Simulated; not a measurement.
Ta2O5: what a change does to the field gradients

Base: a structure deposited in the COD, its atoms then relaxed with PBE in this cell.

```
CELL_PARAMETERS angstrom
3.67700 0.00000 0.00000
0.00000 6.21700 0.00000
0.00000 0.00000 7.79400
ATOMIC_POSITIONS crystal
Ta 0.50000 0.50000 0.50000
Ta 0.50000 0.50000 0.00000
Ta 0.00000 0.00000 0.50000
Ta 0.00000 0.00000 0.00000
O 0.99858 0.67797 0.50000
O 0.00142 0.32203 0.50000
O 0.00142 0.67797 0.00000
O 0.99858 0.32203 0.00000
O 0.50000 0.50000 0.75000
O 0.50000 0.50000 0.25000
O 0.50000 0.00000 0.50000
O 0.50000 0.00000 0.00000
O 0.00000 0.00000 0.75000
O 0.00000 0.00000 0.25000
```

Sites (sets of like atoms) are named by element and the number of their first atom in this list.

The numbers come from a DFT calculation (PBE, plane waves and PAW (field gradients read without the response of the frozen cores, which leaves them typically 4 to 6 % off), scalar-relativistic, 420 eV cutoff, Γ-centred 6×4×3 k-points, Fermi–Dirac smearing 0.02 eV).

(1) Variant: atom 3 (Ta) moved by 0.15 Å along (0.124, 0.055, 0.064) Å. What happens to the gradients (10²¹ V/m²)?

## Answers

(1) 

```json
{"site": "Ta1", "atoms": "1", "V_zz base": "63.9", "η base": "0.80", "V_zz variant": "64.0", "η variant": "0.80"}
{"site": "Ta2", "atoms": "2", "V_zz base": "63.9", "η base": "0.80", "V_zz variant": "63.9", "η variant": "0.80"}
{"site": "Ta3", "atoms": "3", "V_zz base": "-46.5", "η base": "0.90", "V_zz variant": "-43.0", "η variant": "0.96"}
{"site": "Ta4", "atoms": "4", "V_zz base": "-46.5", "η base": "0.90", "V_zz variant": "-46.7", "η variant": "0.88"}
{"site": "O5", "atoms": "5", "V_zz base": "6.44", "η base": "0.54", "V_zz variant": "6.32", "η variant": "0.68"}
{"site": "O6", "atoms": "6", "V_zz base": "6.44", "η base": "0.54", "V_zz variant": "6.40", "η variant": "0.51"}
{"site": "O7", "atoms": "7", "V_zz base": "6.44", "η base": "0.54", "V_zz variant": "6.43", "η variant": "0.54"}
{"site": "O8", "atoms": "8", "V_zz base": "6.44", "η base": "0.54", "V_zz variant": "6.44", "η variant": "0.54"}
{"site": "O9", "atoms": "9", "V_zz base": "-2.76", "η base": "0.71", "V_zz variant": "-2.80", "η variant": "0.72"}
{"site": "O10", "atoms": "10", "V_zz base": "-2.76", "η base": "0.71", "V_zz variant": "-2.74", "η variant": "0.71"}
{"site": "O11", "atoms": "11", "V_zz base": "7.10", "η base": "0.03", "V_zz variant": "7.15", "η variant": "0.16"}
{"site": "O12", "atoms": "12", "V_zz base": "7.10", "η base": "0.03", "V_zz variant": "7.12", "η variant": "0.03"}
{"site": "O13", "atoms": "13", "V_zz base": "-2.45", "η base": "0.18", "V_zz variant": "-2.49", "η variant": "0.34"}
{"site": "O14", "atoms": "14", "V_zz base": "-2.45", "η base": "0.18", "V_zz variant": "-2.84", "η variant": "0.14"}
```

The largest change of V_zz is on Ta3, from -46.5 to -43.0. In per cent, |V_zz| changes by -8 to +1 on Ta, -2 to +16 on O (all sites that start above 0.5). Where |V_zz| stays above 0.1 and the axes keep their order, η moves most on O13, from 0.18 to 0.34. On O14 V_xx and V_yy change places (or their axes turn by over 50°), so the two values of η hide a larger change. The number of symmetry-distinct sites goes from 6 to 14.

Without spin–orbit coupling the gradients at and beside Ta can be off by some per cent, at some sites by more. With a gap of 0.3 eV on this mesh, the gradients can still move by some per cent as the k-mesh gets denser.
For the base: At this cell the PBE pressure is 8 GPa (principal stresses up to 16 GPa in size), so it isn't the equilibrium cell of PBE. The entry's cell may itself be off. This high-symmetry form of Ta2O5 is unstable when cold, to bending of the straight metal–oxygen–metal chains of this idealised model. The symmetry of the cell holds that distortion back, wholly or in part, and it would change the field gradients, the more the larger the distortion.
For the variant: At this cell the PBE pressure is 9 GPa (principal stresses up to 17 GPa in size), so it isn't the equilibrium cell of PBE. The atoms aren't relaxed after the move (largest force 4.5 eV/Å).

Of two timed runs behind this (inputs of 14 atoms), the shorter took 40 s of wall time and the longer 52 s, on one thread of Intel Xeon Platinum 8488C (Sapphire Rapids). Launch command: `dft run input.yaml --threads 1 --pin off --max-ram 3072MiB --backend cpu --events-out ev --progress --plain --runs-dir out`. The hosts were shared, so the times are rough. The program was a development build.
